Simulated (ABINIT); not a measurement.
# BaC2 (I4/mmm) in ABINIT: notebook

The runs below take BaC2 through single point, with LDA, PBEsol.

All numbers are computed with ABINIT 10.8.3 (patched build); they aren't measurements. Logs are shortened: lines on timing, memory, paths and dates and some standing lists are left out, and cuts for length are marked. The log counts tension as positive stress, the text compression.

## (1) Starting point

It takes space group I4/mmm (No. 139, tetragonal). The conventional cell has a = 4.407 Å, b = 4.407 Å, c = 7.269 Å, α = 90.00°, β = 90.00°, γ = 90.00°. Around Ba (site symmetry 4/mmm) lie 10 C at 3.00 to 3.18 Å. C (site symmetry 4mm) has 1 C at 1.26 Å as nearest neighbours.

The cell comes from a database or a generator and needn't be the stable form of this composition.

## (2) Single point, LDA (cell relaxed)

Contents of run.abi:

```
# Pseudopotentials
pp_dirpath "./"
pseudos "Ba.upf, C.upf"

# Structure
acell 3*1.0
rprim
    -4.0319542604     4.0319542604     6.7368009932
     4.0319542604    -4.0319542604     6.7368009932
     4.0319542604     4.0319542604    -6.7368009932
ntypat 2
znucl 56 6
natom 3
typat 1 2 2
xred
     0.0000000000     0.0000000000     0.0000000000
     0.4119539000     0.4119539000     0.0000000000
     0.5880461000     0.5880461000     0.0000000000
chkprim 0
chksymtnons 0
tolsym 1.0e-6

# Plane-wave basis
ecut 1115.666836 eV

# k points
kptopt 1
ngkpt 7 7 7
nshiftk 1
shiftk 0.0 0.0 0.0

# Exchange and correlation
ixc 7

# Bands and occupations
nband 13
occopt 3
tsmear 0.05 eV

# SCF cycle
nstep 100
tolvrs 1.0e-10

# Output
iomode 3
prtwf 0
prteig 0
prtebands 0
prtden 1
prtvha 1
prtvclmb 1
prtpot 1
prtelf 1
```

Potentials or basis: PseudoDojo NC SR LDA v0.4.1 standard.

Launch:

```bash
$ mpirun --bind-to none -np 4 abinit run.abi > log 2>&1
```

run.abo:

```text
.Version 10.8.3 of ABINIT
 Symmetries : space group I4/m m m (#139); Bravais tI (body-center tetrag.)
================================================================================
 Values of the parameters that define the memory need of the present run
     intxc =       0    ionmov =       0      iscf =       7    lmnmax =       6
     lnmax =       6     mgfft =      54  mpssoang =       3    mqgrid =    3001
     natom =       3  nloc_mem =       1    nspden =       1   nspinor =       1
    nsppol =       1      nsym =      16    n1xccc =    2501    ntypat =       2
    occopt =       3   xclevel =       1
       mpw =        5522          nfft =      157464          nkpt =          40
================================================================================
================================================================================

--------------------------------------------------------------------------------
------------- Echo of variables that govern the present computation ------------
--------------------------------------------------------------------------------
 -outvars: echo values of preprocessed input variables --------
            acell      1.0000000000E+00  1.0000000000E+00  1.0000000000E+00 Bohr
              amu      1.37327000E+02  1.20110000E+01
          chkprim           0
      chksymtnons           0
             ecut      4.10000000E+01 Hartree
              ixc           7
         kptrlatt        7    0    0      0    7    0      0    0    7
          kptrlen      5.64473596E+01
            natom           3
            nband          13
            ngfft          54      54      54
             nkpt          40
            nstep         100
             nsym          16
           ntypat           2
           occopt           3
        prtebands           0
           prteig           0
           prtelf           1
           prtpot           1
         prtvclmb           1
           prtvha           1
            prtwf           0
            rprim     -4.0319542604E+00  4.0319542604E+00  6.7368009932E+00
                       4.0319542604E+00 -4.0319542604E+00  6.7368009932E+00
                       4.0319542604E+00  4.0319542604E+00 -6.7368009932E+00
          spgroup         139
           tolsym      1.00000000E-06
           tolvrs      1.00000000E-10
           tsmear      1.83746611E-03 Hartree
            typat      1  2  2
           xangst      0.0000000000E+00  0.0000000000E+00  0.0000000000E+00
                      -3.9769931302E-17 -4.7522746162E-17  2.9371996340E+00
                      -6.7118303050E-17 -5.7488160299E-17  4.1927234812E+00
            xcart      0.0000000000E+00  0.0000000000E+00  0.0000000000E+00
                      -7.5154278208E-17 -8.9804974998E-17  5.5505028853E+00
                      -1.2683521080E-16 -1.0863687845E-16  7.9230991011E+00
             xred      0.0000000000E+00  0.0000000000E+00  0.0000000000E+00
                       4.1195390000E-01  4.1195390000E-01 -2.0456488659E-17
                       5.8804610000E-01  5.8804610000E-01 -2.9200739150E-17
            znucl       56.00000    6.00000

================================================================================

 chkinp: Checking input parameters for consistency.

================================================================================
== DATASET  1 ==================================================================

--- !DatasetInfo
iteration_state: {dtset: 1, }
dimensions: {natom: 3, nkpt: 40, mband: 13, nsppol: 1, nspinor: 1, nspden: 1, mpw: 5522, }
cutoff_energies: {ecut:  41.0, pawecutdg:  -1.0, }
electrons: {nelect:   1.80000000E+01, charge:   0.00000000E+00, occopt:   3.00000000E+00, tsmear:   1.83746611E-03, }
meta: {optdriver: 0, ionmov: 0, optcell: 0, iscf: 7, paral_kgb: 0, }
...

 Exchange-correlation functional for the present dataset will be:
  LDA: Perdew-Wang 92 LSD fit to Ceperley-Alder data - ixc=7
  J.P.Perdew and Y.Wang, PRB 45, 13244 (1992)

 Real(R)+Recip(G) space primitive vectors, cartesian coordinates (Bohr,Bohr^-1):
 R(1)= -4.0319543  4.0319543  6.7368010  G(1)=  0.0000000  0.1240093  0.0742192
 R(2)=  4.0319543 -4.0319543  6.7368010  G(2)=  0.1240093  0.0000000  0.0742192
 R(3)=  4.0319543  4.0319543 -6.7368010  G(3)=  0.1240093  0.1240093  0.0000000
 Unit cell volume ucvol=  4.3807140E+02 bohr^3
 Angles (23,13,12)=  1.25634735E+02  1.25634735E+02  8.04893115E+01 degrees

 getcut: wavevector=  0.0000  0.0000  0.0000  ngfft=  54  54  54
         ecut(hartree)=     41.000   => boxcut(ratio)=   2.12306

--- Pseudopotential description ------------------------------------------------
- pspini: atom type   1  psp file is ./Ba.upf
12 -1012 2 -1 1912                            pspcod,pspxc,lmax,lloc,mmax
     nproj     2     2     2

- pspini: atom type   2  psp file is ./C.upf
12 -1012 1 -1 1234                            pspcod,pspxc,lmax,lloc,mmax
     nproj     2     2     0

   6.23768069E+02                                ecore*ucvol(ha*bohr**3)
--------------------------------------------------------------------------------

================================================================================

--- !BeginCycle
iteration_state: {dtset: 1, }
solver: {iscf: 7, nstep: 100, nline: 4, wfoptalg: 0, }
tolerances: {tolvrs: 1.00E-10, }
...

     iter   Etot(hartree)      deltaE(h)  residm     vres2
 ETOT  1  -40.032071913691    -4.003E+01 5.200E-02 1.995E+03
 ETOT  2  -40.173559687106    -1.415E-01 8.301E-03 3.540E+02
 ETOT  3  -40.208587697976    -3.503E-02 1.006E-02 1.024E+01
 ETOT  4  -40.209360194670    -7.725E-04 2.387E-03 1.169E-01
 ETOT  5  -40.209370033285    -9.839E-06 1.238E-03 3.089E-03
 ETOT  6  -40.209370133283    -1.000E-07 6.994E-04 2.963E-04
 ETOT  7  -40.209370150623    -1.734E-08 4.612E-04 4.823E-05
 ETOT  8  -40.209370153746    -3.123E-09 1.686E-04 1.230E-07
 ETOT  9  -40.209370153750    -4.825E-12 2.499E-04 3.988E-08
 ETOT 10  -40.209370153753    -2.117E-12 8.058E-05 1.397E-10
 ETOT 11  -40.209370153753    -4.619E-13 1.137E-04 1.199E-12

 At SCF step   11       vres2   =  1.20E-12 < tolvrs=  1.00E-10 =>converged.

 Compute ELF
--------------------------------------------------------------------------------

 Compute kinetic energy density

 Compute gradient of the electron density
 Electron Localization Function (ELF) [min:0;max:1]
)     Maximum=    9.5661E-01  at reduced coord.    0.6852    0.6852    0.9815
)     Minimum=    7.5877E-06  at reduced coord.    0.0000    0.0000    0.0000
   Integrated=    1.5556E+02

--------------------------------------------------------------------------------
 End of ELF section

 Cartesian components of stress tensor (hartree/bohr^3)
  sigma(1 1)=  1.35220852E-06  sigma(3 2)=  0.00000000E+00
  sigma(2 2)=  1.35220852E-06  sigma(3 1)=  0.00000000E+00
  sigma(3 3)=  1.73804376E-06  sigma(2 1)=  0.00000000E+00

--- !ResultsGS
iteration_state: {dtset: 1, }
comment   : Summary of ground state results
lattice_vectors:
- [ -4.0319543,   4.0319543,   6.7368010, ]
- [  4.0319543,  -4.0319543,   6.7368010, ]
- [  4.0319543,   4.0319543,  -6.7368010, ]
lattice_lengths: [   8.82597,    8.82597,    8.82597, ]
lattice_angles: [125.635, 125.635,  80.489, ] # degrees, (23, 13, 12)
lattice_volume:   4.3807140E+02
convergence: {deltae: -4.619E-13, res2:  1.199E-12, residm:  1.137E-04, diffor: null, }
etotal    :  -4.02093702E+01
entropy   :   0.00000000E+00
fermie    :   1.37047810E-01
cartesian_stress_tensor: # hartree/bohr^3
- [  1.35220852E-06,   0.00000000E+00,   0.00000000E+00, ]
- [  0.00000000E+00,   1.35220852E-06,   0.00000000E+00, ]
- [  0.00000000E+00,   0.00000000E+00,   1.73804376E-06, ]
pressure_GPa:  -4.3567E-02
xred      :
- [  0.0000E+00,   0.0000E+00,   0.0000E+00, Ba]
- [  4.1195E-01,   4.1195E-01,  -2.0456E-17,  C]
- [  5.8805E-01,   5.8805E-01,  -2.9201E-17,  C]
cartesian_forces: # hartree/bohr
- [ -1.76465197E-23,  -0.00000000E+00,  -8.82325987E-24, ]
- [  8.55688245E-24,   2.62034022E-23,   1.69874525E-07, ]
- [  9.08963729E-24,  -2.62034022E-23,  -1.69874525E-07, ]
force_length_stats: {min:   1.97294088E-23, max:   1.69874525E-07, mean:   1.13249684E-07, }
...

 Integrated electronic density in atomic spheres:
 ------------------------------------------------
 Atom  Sphere_radius  Integrated_density
    1        2.00000          5.24219762
    2        2.00000          4.19527122
    3        2.00000          4.19527122
================================================================================

 ----iterations are completed or convergence reached----

 Mean square residual over all n,k,spin=   60.084E-08; max=  11.371E-05
 reduced coordinates (array xred) for    3 atoms
       0.000000000000      0.000000000000      0.000000000000
       0.411953900000      0.411953900000     -0.000000000000
       0.588046100000      0.588046100000     -0.000000000000
 rms dE/dt=  9.3441E-07; max dE/dt=  1.1444E-06; dE/dt below (all hartree)
    1       0.000000000000      0.000000000000      0.000000000000
    2      -0.000001144411     -0.000001144411      0.000001144411
    3       0.000001144411      0.000001144411     -0.000001144411

 cartesian coordinates (angstrom) at end:
    1      0.00000000000000     0.00000000000000     0.00000000000000
    2     -0.00000000000000    -0.00000000000000     2.93719963398341
    3     -0.00000000000000    -0.00000000000000     4.19272348115984

 cartesian forces (hartree/bohr) at end:
    1     -0.00000000000000    -0.00000000000000    -0.00000000000000
    2      0.00000000000000     0.00000000000000     0.00000016987453
    3      0.00000000000000    -0.00000000000000    -0.00000016987453
 frms,max,avg= 8.0079619E-08 1.6987453E-07   0.000E+00  0.000E+00  0.000E+00 h/b

 cartesian forces (eV/Angstrom) at end:
    1     -0.00000000000000    -0.00000000000000    -0.00000000000000
    2      0.00000000000000     0.00000000000000     0.00000873529932
    3      0.00000000000000    -0.00000000000000    -0.00000873529932
 frms,max,avg= 4.1178596E-06 8.7352993E-06   0.000E+00  0.000E+00  0.000E+00 e/A
 length scales=  1.000000000000  1.000000000000  1.000000000000 bohr
              =  0.529177210544  0.529177210544  0.529177210544 angstroms
 Fermi (or HOMO) energy (hartree) =   0.13705   Average Vxc (hartree)=  -0.34520
 Eigenvalues (hartree) for nkpt=  40  k points:
 kpt#   1, nband= 13, wtk=  0.00292, kpt=  0.0000  0.0000  0.0000 (reduced coord)
  -0.83738   -0.33444   -0.28683   -0.28683   -0.28364    0.02211    0.04150    0.07720
   0.07720    0.22488    0.22488    0.24562    0.29426
      occupation numbers for kpt#   1
   2.00000    2.00000    2.00000    2.00000    2.00000    2.00000    2.00000    2.00000
   2.00000    0.00000    0.00000    0.00000    0.00000
 prteigrs : prtvol=0 or 1, do not print more k-points.

--- !EnergyTerms
iteration_state     : {dtset: 1, }
comment             : Components of total free energy in Hartree
kinetic             :  1.45168078805564E+01
hartree             :  6.09406095478654E+00
xc                  : -1.08252288251894E+01
Ewald energy        : -3.08044525192624E+01
psp_core            :  1.42389588988082E+00
local_psp           : -2.36748200037487E+01
non_local_psp       :  3.06036647989827E+00
internal            : -4.02093701430784E+01
'-kT*entropy'       : -1.06745136712361E-08
total_energy        : -4.02093701537530E+01
total_energy_eV     : -1.09415270196139E+03
band_energy         : -3.68679153070718E+00
...

 Cartesian components of stress tensor (hartree/bohr^3)
  sigma(1 1)=  1.35220852E-06  sigma(3 2)=  0.00000000E+00
  sigma(2 2)=  1.35220852E-06  sigma(3 1)=  0.00000000E+00
  sigma(3 3)=  1.73804376E-06  sigma(2 1)=  0.00000000E+00

-Cartesian components of stress tensor (GPa)         [Pressure= -4.3567E-02 GPa]
- sigma(1 1)=  3.97833482E-02  sigma(3 2)=  0.00000000E+00
- sigma(2 2)=  3.97833482E-02  sigma(3 1)=  0.00000000E+00
- sigma(3 3)=  5.11350129E-02  sigma(2 1)=  0.00000000E+00

== END DATASET(S) ==============================================================
================================================================================

 -outvars: echo values of variables after computation  --------
            acell      1.0000000000E+00  1.0000000000E+00  1.0000000000E+00 Bohr
           etotal     -4.0209370154E+01
            fcart     -1.7646519734E-23 -0.0000000000E+00 -8.8232598672E-24
                       8.5568824471E-24  2.6203402182E-23  1.6987452549E-07
                       9.0896372873E-24 -2.6203402182E-23 -1.6987452549E-07
            rprim     -4.0319542604E+00  4.0319542604E+00  6.7368009932E+00
                       4.0319542604E+00 -4.0319542604E+00  6.7368009932E+00
                       4.0319542604E+00  4.0319542604E+00 -6.7368009932E+00
           strten      1.3522085205E-06  1.3522085205E-06  1.7380437624E-06
                       0.0000000000E+00  0.0000000000E+00  0.0000000000E+00
           xangst      0.0000000000E+00  0.0000000000E+00  0.0000000000E+00
                      -3.9769931302E-17 -4.7522746162E-17  2.9371996340E+00
                      -6.7118303050E-17 -5.7488160299E-17  4.1927234812E+00
             xred      0.0000000000E+00  0.0000000000E+00  0.0000000000E+00
                       4.1195390000E-01  4.1195390000E-01 -2.0456488659E-17
                       5.8804610000E-01  5.8804610000E-01 -2.9200739150E-17
 Calculation completed.
```

Run time: 41 s. Hardware: 4 MPI ranks of AMD EPYC 7R43 (Zen 3), shared host; peak memory 0.4 GiB.

Results:

| Quantity | Value |
| --- | --- |
| Free energy | -1094.1527 eV |
| Pressure | 0.0 GPa |
| Band gap on the k mesh | 1.28 eV, indirect (least direct gap 2.15 eV) |
| Valence electrons inside the program's atomic spheres | Ba 5.24; C 4.20 |

Levels at points of the mesh, in eV from the valence-band top:
```csv
k point,band 5,band 6,band 7,band 8,band 9,band 10,band 11,band 12,band 13
"(0.00, 0.00, 0.00)",-10.75,-2.43,-1.90,-0.93,-0.93,3.09,3.09,3.65,4.98
```

Caveat: this set's barium file shifts pressures by 1 GPa against other sets; this release of the barium file is off; spin-orbit coupling is left out, which moves the levels of the heavy elements; an odd mesh through Γ misses points on the zone boundary, where band edges often lie.

## (3) Single point, PBEsol

Contents of run.abi:

```
# Pseudopotentials
pp_dirpath "./"
pseudos "Ba.upf, C.upf"

# Structure
acell 9.0471413271 9.0471413271 9.0471413271
rprim
    -0.4602615400     0.4602615400     0.7591565251
     0.4602615400    -0.4602615400     0.7591565251
     0.4602615400     0.4602615400    -0.7591565251
ntypat 2
znucl 56 6
natom 3
typat 1 2 2
xred
     0.0000000000     0.0000000000     0.0000000000
     0.4129920000     0.4129920000     0.0000000000
     0.5870080000     0.5870080000     0.0000000000

# Plane-wave basis
ecut 1115.666836 eV

# k points
kptopt 1
ngkpt 7 7 7
nshiftk 1
shiftk 0.0 0.0 0.0

# Exchange and correlation
ixc -116133

# Bands and occupations
nband 13
occopt 3
tsmear 0.05 eV

# SCF cycle
nstep 100
tolvrs 1.0e-10

# Output
iomode 3
prtwf 0
prteig 0
prtebands 0
enunit 2
prtden 1
prtvha 1
prtvclmb 1
prtpot 1
prtelf 1
```

Potentials or basis: PseudoDojo NC SR PBEsol v0.4 stringent.

Launch:

```bash
$ mpirun --bind-to none -np 4 abinit run.abi > log 2>&1
```

run.abo:

```text
.Version 10.8.3 of ABINIT
 Symmetries : space group I4/m m m (#139); Bravais tI (body-center tetrag.)
================================================================================
 Values of the parameters that define the memory need of the present run
     intxc =       0    ionmov =       0      iscf =       7    lmnmax =       6
     lnmax =       6     mgfft =      54  mpssoang =       3    mqgrid =    3001
     natom =       3  nloc_mem =       1    nspden =       1   nspinor =       1
    nsppol =       1      nsym =      16    n1xccc =    2501    ntypat =       2
    occopt =       3   xclevel =       2
       mpw =        6009          nfft =      157464          nkpt =          40
================================================================================
================================================================================

--------------------------------------------------------------------------------
------------- Echo of variables that govern the present computation ------------
--------------------------------------------------------------------------------
 -outvars: echo values of preprocessed input variables --------
            acell      9.0471413271E+00  9.0471413271E+00  9.0471413271E+00 Bohr
              amu      1.37327000E+02  1.20110000E+01
             ecut      4.10000000E+01 Hartree
           enunit           2
              ixc     -116133
         kptrlatt        7    0    0      0    7    0      0    0    7
          kptrlen      5.82967168E+01
[... 202 lines left out ...]
xc                  : -1.07429156983902E+01
Ewald energy        : -2.98593118103820E+01
psp_core            :  1.18170948379927E+00
local_psp           : -2.50451497888325E+01
non_local_psp       :  3.56324452988520E+00
internal            : -4.00804236167045E+01
'-kT*entropy'       : -7.12641969016910E-10
total_energy        : -4.00804236174171E+01
total_energy_eV     : -1.09064388795608E+03
band_energy         : -3.87463104417422E+00
...

 Cartesian components of stress tensor (hartree/bohr^3)
  sigma(1 1)=  6.85167963E-05  sigma(3 2)=  0.00000000E+00
  sigma(2 2)=  6.85167963E-05  sigma(3 1)=  0.00000000E+00
  sigma(3 3)=  6.44600896E-05  sigma(2 1)=  0.00000000E+00

-Cartesian components of stress tensor (GPa)         [Pressure= -1.9760E+00 GPa]
- sigma(1 1)=  2.01583374E+00  sigma(3 2)=  0.00000000E+00
- sigma(2 2)=  2.01583374E+00  sigma(3 1)=  0.00000000E+00
- sigma(3 3)=  1.89648131E+00  sigma(2 1)=  0.00000000E+00

== END DATASET(S) ==============================================================
================================================================================

 -outvars: echo values of variables after computation  --------
            acell      9.0471413271E+00  9.0471413271E+00  9.0471413271E+00 Bohr
           etotal     -4.0080423617E+01
            fcart     -2.8476221624E-21 -2.8476221624E-21 -7.2280144832E-20
                      -1.4402423270E-20 -1.4402423270E-20 -1.6221847246E-03
                       1.7250045432E-20  1.7250045432E-20  1.6221847246E-03
            rprim     -4.6026154000E-01  4.6026154000E-01  7.5915652510E-01
                       4.6026154000E-01 -4.6026154000E-01  7.5915652510E-01
                       4.6026154000E-01  4.6026154000E-01 -7.5915652510E-01
           strten      6.8516796291E-05  6.8516796291E-05  6.4460089644E-05
                       0.0000000000E+00  0.0000000000E+00  0.0000000000E+00
           xangst      0.0000000000E+00  0.0000000000E+00  0.0000000000E+00
                       9.1720925849E-17  5.8697924034E-19  3.0020330641E+00
                       1.5681126623E-16 -2.5609018362E-17  4.2669529311E+00
             xred      0.0000000000E+00  0.0000000000E+00  0.0000000000E+00
                       4.1299200000E-01  4.1299200000E-01  2.0945546957E-17
                       5.8700800000E-01  5.8700800000E-01  2.9771045512E-17
 Calculation completed.
```

It took 30 s on 4 MPI ranks of Arm Neoverse V2, shared host; peak memory 0.44 GiB.

Results:

| Property | Result |
| --- | --- |
| Free energy | -1090.6439 eV |
| Pressure | -2.0 GPa |
| Largest force | 0.083 eV/Å |
| Band gap on the k mesh | 1.58 eV, indirect (least direct gap 2.32 eV) |
| Valence electrons inside the program's atomic spheres | Ba 5.23; C 4.16 |

Forces in eV/Å, atoms in the order of the input:
```
Ba   0.000  0.000  0.000
C    0.000  0.000 -0.083
C    0.000  0.000  0.083
```

Caveat: spin-orbit coupling is left out, which moves the levels of the heavy elements; an odd mesh through Γ misses points on the zone boundary, where band edges often lie.
